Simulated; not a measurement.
# LiMoO2: trial inputs

Aim: change settings of a sound input for LiMoO2 at random, sound and unsound, see how each run ends, and step back from each failure until it runs.

Method: DFT PBE, scalar-relativistic, plane waves, PAW for the reference; the trials change it, as their inputs show.

## 1. The starting structure

Symmetry: R-3m, No. 166, trigonal system. The conventional cell has a = 2.769 Å, b = 2.769 Å, c = 16.050 Å, α = 90.00°, β = 90.00°, γ = 120.00°. Li (site symmetry -3m) is surrounded by 6 O at 2.05 Å. Mo (site symmetry -3m) is surrounded by 6 O at 2.12 Å. O (site symmetry 3m) is surrounded by 3 Li at 2.05 Å and 3 Mo at 2.12 Å.

Structure file:

```
Li Mo O
1.0
     1.38464    0.79942    5.34983
    -1.38464    0.79942    5.34983
     0.00000   -1.59884    5.34983
Li Mo O
1 1 2
Direct
  0.50000 0.50000 0.50000
  0.00000 0.00000 0.00000
  0.24639 0.24639 0.24639
  0.75361 0.75361 0.75361
```

Source of the structure: the Materials Project (structure only). It is taken as it stands there.

## 2. The reference input

Contents of input.yaml:

```yaml
crystal:
  lattice:
    - [1.3846350788, 0.7994194355, 5.349834149]
    - [-1.3846350788, 0.7994194355, 5.349834149]
    - [0.0, -1.598838871, 5.349834149]
  atoms:
    - { symbol: Li, position: [0.5, 0.5, 0.5] }
    - { symbol: Mo, position: [0.0, 0.0, 0.0], spin: 1.0 }
    - { symbol: O, position: [0.24639321, 0.24639321, 0.24639321] }
    - { symbol: O, position: [0.75360679, 0.75360679, 0.75360679] }
basis:
  ecutwfc: 420
kpoints:
  mp_grid: { grid: [6, 6, 6] }
hamiltonian:
  xc: pbe
scf:
  occupations: { method: gaussian, width: 0.1 }
  lower_state_search: "off"
output:
  forces: true
  stress: true
  eigenvalues: true
  populations: true
magnetization:
  spin_polarized: true
```

It was run beforehand and gave: -1574.4986 eV/atom at zero smearing, pressure 4.57 GPa, largest force 0.085 eV/Å, no gap on the mesh, in 20 SCF cycles and 13 s.

The inputs are trials, many of them unsound on purpose. Their numbers show the effect of the settings and aren't properties of the material. Energies are extrapolated to zero smearing. 

## 3. Trial 1

Changes to input.yaml since step 2:

```diff
@@ -7,5 +7,5 @@
     - { symbol: Li, position: [0.5, 0.5, 0.5] }
-    - { symbol: Mo, position: [0.0, 0.0, 0.0], spin: 1.0 }
-    - { symbol: O, position: [0.24639321, 0.24639321, 0.24639321] }
-    - { symbol: O, position: [0.75360679, 0.75360679, 0.75360679] }
+    - { symbol: Mo, position: [0.0, 0.0, 0.0], spin: 0.07 }
+    - { symbol: O, position: [0.24639321, 0.24639321, 0.24639321], spin: 0.01 }
+    - { symbol: O, position: [0.75360679, 0.75360679, 0.75360679], spin: 0.01 }
 basis:
@@ -16,2 +16,3 @@
   xc: pbe
+  dispersion: d3bjatm
 scf:
```

Command:

```sh
> dft run input.yaml --threads 1 --pin off --max-ram 1331MiB --backend cpu --events-out ev --progress --plain --runs-dir out
```

Log, cut to the lines that bear on the results:

```text
Warning: RAYON_NUM_THREADS=1 ignored (pool sized by the plan → 1); use --threads N
[...]
Pseudopotentials: kind: paw
Pseudopotential: Li, paw, valence charge 3, recommended cutoff 420 eV (normal), Li.paw
Pseudopotential: Mo, paw, valence charge 14, recommended cutoff 420 eV (normal), Mo.paw
Pseudopotential: O, paw, valence charge 6, recommended cutoff 420 eV (normal), O.paw
Functional definition: PBE
[...]
Crystal: 4 atoms, lattice volume = 35.531 Å³
Basis set: ecut = 420 eV, 707 PW (Γ), FFT grids on a1−a3, a2−a3, a3, exchange–correlation on 40×40×80 points (8 copies of the dense FFT grid, shifted against one another)
Bands: 19, of which v1, the nominal top of the filled ones, is band 15 counted from 1 (14 counted from 0)
Symmetry: 12 space group operations
Space group: R-3m (ITA 166), of the structure as read, at distance tolerance 3.3e-5 Å
Magnetic group: BNS 166.97 (UNI 1327), of the structure as read, at distance tolerance 3.3e-5 Å
k-points: 32 of 216
[...]
Starting moments: Σ|m| = 0.09 μB on 3 of 4 sites
[...]
SCF iter   1: F=—  HF=-6300.221097 eV  |F-HF|=—  |Δ(HF+E_count)|=         —  Δρ=5.32e-2 (↑5.32e-2 ↓5.27e-2)  dr2=5.41e0  dr2_m=1.16e-3  M=0.034 μB ∫|m|=0.036 μB  β_m=0.30  ethr=3.10e-3  ⟨swp⟩=5.3  Hψ=5507  notcnv=0
[...]
spin-set hold released at iteration 9 (site moments contracting): the magnetisation degrees of freedom join the quasi-Newton model from the next iteration; the mixer history was flushed
[...]
SCF converged after 23 iterations
Magnetization: 0.0607 μB (14.5303 up, 14.4697 down)
Absolute magnetization: 0.0618 μB (∫|ρ↑−ρ↓|, with the PAW one-centre terms)
Spin contamination: 0.0000 ħ² per cell (⟨S²⟩ above its minimum at these occupations)
Per-site moments (μB) at R_I (Å): [(1.0092217508416053e-5, 0.8447279485067187), (0.034536415127778636, 0.8753630436232855), (0.0039037449663848916, 0.8447279485067187), (0.0039037449663848855, 0.8447279485067188)]
Free energy (F): -6299.137231 eV
[...]
E sigma→0 (E₀):  -6299.131594 eV
Entropy (-TS):   -0.011274 eV (-2.819 meV/atom)
Fermi energy:    14.411164 eV
[...]
--- Forces (eV/Å), atoms counted from 1 ---
  atom   1  Li     0.00000000     0.00000000     0.00000000
  atom   2  Mo     0.00000000     0.00000000    -0.00000000
  atom   3  O      0.00000000     0.00000000    -0.09015943
  atom   4  O      0.00000000    -0.00000000     0.09015943
[...]
--- Stress (GPa, compression-positive) ---
       -0.524911       0.000000       0.000000
        0.000000      -0.524911      -0.000000
        0.000000      -0.000000       0.345121
  P = ⅓ Tr σ = -0.2349 GPa (-2.349 kbar)
--- Band table (eV; the first three rows and the last of 64) ---
  k-point 0 ↑: bands = ["-47.8656", "-30.9357", "-22.0950", "-21.2921", "-21.2921", "-6.0965", "-4.9631", "6.1502", "9.1751", "9.1751", "10.2644", "11.3881", "11.3881", "12.4505", "13.7294", "13.7294", "17.0451", "17.0451", "18.5762"]
[...]
--- Löwdin populations: 4 sites ---
  site symbol       q [e]    m [muB]
     0     Li      2.2672    -0.0001
     1     Mo     13.0733     0.0522
     2      O      6.7579     0.0041
     3      O      6.7579     0.0041
  spilling = 0.004952 (of n_electrons = 29.000000)
```

Run time: 18 s. Hardware: 1 thread of an x86-64 CPU, shared host; peak memory 0.34 GiB.

The run converges in 23 SCF iterations on 32 irreducible k-points: pressure -0.23 GPa, largest force 0.090 eV/Å, no gap on the mesh, cell moment 0.06 μB.

## 4. Trial 2

Contents of input.yaml:

```yaml
crystal:
  lattice:
    - [1.3846350788, 0.7994194355, 5.349834149]
    - [-1.3846350788, 0.7994194355, 5.349834149]
    - [0.0, -1.598838871, 5.349834149]
  atoms:
    - { symbol: Li, position: [0.5, 0.5, 0.5] }
    - { symbol: Mo, position: [0.0, 0.0, 0.0], spin: 0.07 }
    - { symbol: O, position: [0.24639321, 0.24639321, 0.24639321], spin: 0.01 }
    - { symbol: O, position: [0.75360679, 0.75360679, 0.75360679], spin: 0.01 }
basis:
  ecutwfc: "8 Ha"
kpoints:
  mp_grid: { grid: [4, 6, 4] }
hamiltonian:
  xc: pbe
scf:
  occupations: { method: fermi_dirac, width: 0.22 }
  lower_state_search: "off"
output:
  forces: true
  stress: true
  eigenvalues: true
  populations: true
magnetization:
  spin_polarized: true
```

Command:

```sh
> dft run input.yaml --threads 1 --pin off --max-ram 1331MiB --backend cpu --events-out ev --progress --plain --runs-dir out
```

Log, cut to the lines that bear on the results:

```text
Warning: basis.ecutwfc = 217.691089967904 eV is below the records' recommended 420 eV, and the density's cutoff is lower with it unless basis.ecutrho_ratio is high enough to keep the records' density cutoff: compare with a run at a higher cutoff
Warning: crystal.symmetry: narrowed to the stabiliser of the k-point mesh — unitary ops 12 → 4; excluded 8 operations that carry a point of the 4×6×4 mesh (shift [0, 0, 0]) off the mesh (the run samples exactly the mesh kpoints.mp_grid names, as under crystal.symmetry.detect: false, and [...]
Warning: RAYON_NUM_THREADS=1 ignored (pool sized by the plan → 1); use --threads N
[...]
band count auto-derived: 20 (N_el = 29.0; filled up to band 15; 19 by the electrons, moments and atoms)
[...]
Pseudopotentials: kind: paw
Pseudopotential: Li, paw, valence charge 3, recommended cutoff 420 eV (normal), Li.paw
Pseudopotential: Mo, paw, valence charge 14, recommended cutoff 420 eV (normal), Mo.paw
Pseudopotential: O, paw, valence charge 6, recommended cutoff 420 eV (normal), O.paw
Functional definition: PBE
[...]
Crystal: 4 atoms, lattice volume = 35.531 Å³
Basis set: ecut = 217.691089967904 eV, 265 PW (Γ), FFT grids on a1−a3, a2−a3, a3, exchange–correlation on 30×30×54 points (8 copies of the dense FFT grid, shifted against one another)
[...]
WARN: the starting moments were not kept: the SCF closed with an absolute magnetisation of 3.9e-6 μB, where they sum to 0.09 μB in size (3 sites). That is at most 0.1 of that sum. Measured as dr2_m measures the in/out step, that magnetisation stands 5.4e-12 eV from none, at or under the [...]
Spin contamination: 0.0000 ħ² per cell (⟨S²⟩ above its minimum at these occupations)
Per-site moments (μB) at R_I (Å): [(2.1553105103159003e-8, 0.8447279485067187), (1.3009762413098704e-7, 0.8753630436232855), (1.104998081313269e-7, 0.8447279485067187), (1.1049980814584689e-7, 0.8447279485067188)]
Free energy (F): -6288.155143 eV
[...]
E sigma→0 (E₀):  -6288.065119 eV
Entropy (-TS):   -0.180050 eV (-45.012 meV/atom)
Fermi energy:    14.339405 eV
[...]
--- Forces (eV/Å), atoms counted from 1 ---
  atom   1  Li     0.00000000     0.00000000     0.00000000
  atom   2  Mo     0.00000000     0.00000000     0.00000000
  atom   3  O     -0.02524968     0.01457791     0.65276958
  atom   4  O      0.02524968    -0.01457791    -0.65276958
[...]
--- Stress (GPa, compression-positive) ---
       -3.696553       3.142967       2.252720
        3.142967      -0.067368      -1.300608
        2.252718      -1.300608     -11.453255
  P = ⅓ Tr σ = -5.0724 GPa (-50.724 kbar)
--- Band table (eV; the first three rows and the last of 68) ---
  k-point 0 ↑: bands = ["-48.4266", "-31.0847", "-22.3405", "-21.5666", "-21.5377", "-6.7226", "-5.6925", "6.1183", "9.1451", "9.1505", "10.4377", "11.6753", "11.6796", "12.4189", "13.7587", "13.7690", "17.0684", "17.0863", "18.3102", "21.2402"]
[...]
--- Löwdin populations: 4 sites ---
  site symbol       q [e]    m [muB]
     0     Li      2.2548     0.0000
     1     Mo     13.0534     0.0000
     2      O      6.7896     0.0000
     3      O      6.7896     0.0000
  spilling = 0.003883 (of n_electrons = 29.000000)
```

Wall time 6.1 s (1 thread of an x86-64 CPU, shared host); peak memory 0.29 GiB.

The run converges in 14 SCF iterations on 34 irreducible k-points: energy 2.48 eV per atom above the reference, pressure -5.07 GPa, largest force 0.653 eV/Å, no gap on the mesh, cell moment 0.00 μB. It warns that the cutoff lies under the recommended one; that the starting moments were lost; that the mesh lowers the symmetry.

## 5. Trial 3

Contents of input.yaml:

```yaml
crystal:
  lattice:
    - [1.3846350788, 0.7994194355, 5.349834149]
    - [-1.3846350788, 0.7994194355, 5.349834149]
    - [0.0, -1.598838871, 5.349834149]
  atoms:
    - { symbol: Li, position: [0.5, 0.5, 0.5] }
    - { symbol: Mo, position: [0.0, 0.0, 0.0], spin: 0.07 }
    - { symbol: O, position: [0.24639321, 0.24639321, 0.24639321], spin: 0.01 }
    - { symbol: O, position: [0.75360679, 0.75360679, 0.75360679], spin: 0.01 }
  symmetry: { time_reversal: false }
basis:
  ecutwfc: 420
kpoints:
  mp_grid: { grid: [3, 3, 3] }
hamiltonian:
  xc: pbe
scf:
  occupations: { method: gaussian, width: 0.1 }
  lower_state_search: "off"
output:
  forces: true
  stress: true
  eigenvalues: true
  populations: true
magnetization:
  spin_polarized: true
```

Command:

```sh
> dft run input.yaml --threads 1 --pin off --max-ram 1331MiB --backend cpu --events-out ev --progress --plain --runs-dir out
```

Log:

```text
Error: inconsistent input (crystal.symmetry.time_reversal, crystal.symmetry.detect): time_reversal: false is refused where crystal.symmetry.detect is not typed false — with detection left on, false cannot take time reversal from the run: detection, or the section that takes its place, decides whether it is kept; type detect: false (a key that needs symmetry detection or time reversal refuses this as the deck is read) to solve every point of the mesh, or of kpoints.list, by itself, or drop time_reversal
```

It took 0.03 s on 1 thread, shared host; peak memory 0.05 GiB.

The program refuses the input.

## 6. Trial 3, with the symmetry keys set back

Changes to input.yaml since step 5:

```diff
@@ -10,3 +10,2 @@
     - { symbol: O, position: [0.75360679, 0.75360679, 0.75360679], spin: 0.01 }
-  symmetry: { time_reversal: false }
 basis:
```

Command:

```sh
> dft run input.yaml --threads 1 --pin off --max-ram 1331MiB --backend cpu --events-out ev --progress --plain --runs-dir out
```

Log, cut to the lines that bear on the results:

```text
Warning: RAYON_NUM_THREADS=1 ignored (pool sized by the plan → 1); use --threads N
[...]
Pseudopotentials: kind: paw
Pseudopotential: Li, paw, valence charge 3, recommended cutoff 420 eV (normal), Li.paw
Pseudopotential: Mo, paw, valence charge 14, recommended cutoff 420 eV (normal), Mo.paw
Pseudopotential: O, paw, valence charge 6, recommended cutoff 420 eV (normal), O.paw
Functional definition: PBE
[...]
Crystal: 4 atoms, lattice volume = 35.531 Å³
Basis set: ecut = 420 eV, 707 PW (Γ), FFT grids on a1−a3, a2−a3, a3, exchange–correlation on 40×40×80 points (8 copies of the dense FFT grid, shifted against one another)
Bands: 19, of which v1, the nominal top of the filled ones, is band 15 counted from 1 (14 counted from 0)
Symmetry: 12 space group operations
Space group: R-3m (ITA 166), of the structure as read, at distance tolerance 3.3e-5 Å
Magnetic group: BNS 166.97 (UNI 1327), of the structure as read, at distance tolerance 3.3e-5 Å
k-points: 6 of 27
[...]
Starting moments: Σ|m| = 0.09 μB on 3 of 4 sites
[...]
WARN: the starting moments were not kept: the SCF closed with an absolute magnetisation of 2.5e-5 μB, where they sum to 0.09 μB in size (3 sites). That is at most 0.1 of that sum. Measured as dr2_m measures the in/out step, that magnetisation stands 2.2e-10 eV from none, at or under the [...]
Free energy (F): -6297.538803 eV
[...]
E sigma→0 (E₀):  -6297.533722 eV
Entropy (-TS):   -0.010161 eV (-2.540 meV/atom)
Fermi energy:    15.225145 eV
[...]
--- Forces (eV/Å), atoms counted from 1 ---
  atom   1  Li     0.00000000     0.00000000    -0.00000000
  atom   2  Mo     0.00000000     0.00000000     0.00000000
  atom   3  O      0.00000000     0.00000000     0.00596397
  atom   4  O      0.00000000    -0.00000000    -0.00596397
[...]
--- Stress (GPa, compression-positive) ---
        9.357912       0.000000       0.000000
        0.000000       9.357912      -0.000000
        0.000000      -0.000000       3.051732
  P = ⅓ Tr σ = 7.2559 GPa (72.559 kbar)
--- Band table (eV; the first three rows and the last of 12) ---
  k-point 0 ↑: bands = ["-47.7697", "-30.9494", "-22.1062", "-21.1515", "-21.1515", "-6.0931", "-4.9624", "6.1608", "9.2142", "9.2142", "10.2546", "11.3975", "11.3975", "12.4570", "13.8227", "13.8227", "17.0877", "17.0877", "18.5891"]
[...]
--- Löwdin populations: 4 sites ---
  site symbol       q [e]    m [muB]
     0     Li      2.2647    -0.0000
     1     Mo     13.0848    -0.0000
     2      O      6.7551    -0.0000
     3      O      6.7551    -0.0000
  spilling = 0.004838 (of n_electrons = 29.000000)
```

Wall time 4.1 s (1 thread of an x86-64 CPU, shared host); peak memory 0.3 GiB.

The run converges in 17 SCF iterations on 6 irreducible k-points: energy 115 meV per atom above the reference, pressure 7.26 GPa, largest force 0.006 eV/Å, no gap on the mesh, cell moment 0.00 μB. It warns that the starting moments were lost.

## 7. Results

| trial | keys drawn | first outcome | set back | last run, energy against the reference (per atom) | its CPU time |
| --- | --- | --- | --- | --- | --- |
| 1 | the dispersion correction | converged | none | n/a | 18 s |
| 2 | the wavefunction cutoff, the k-points, the occupations | converged | none | 2.48 eV | 6 s |
| 3 | the k-points, the symmetry keys | refused | the symmetry keys | 115 meV | 4.1 s |

Of the 3 drawn inputs in this table 2 converged at once. Energies (at zero smearing) are compared only where functional, U, dispersion, potentials, charge, fields and number of atoms are the reference's. The inputs are trials, many of them unsound on purpose. Their numbers show the effect of the settings and aren't properties of the material.
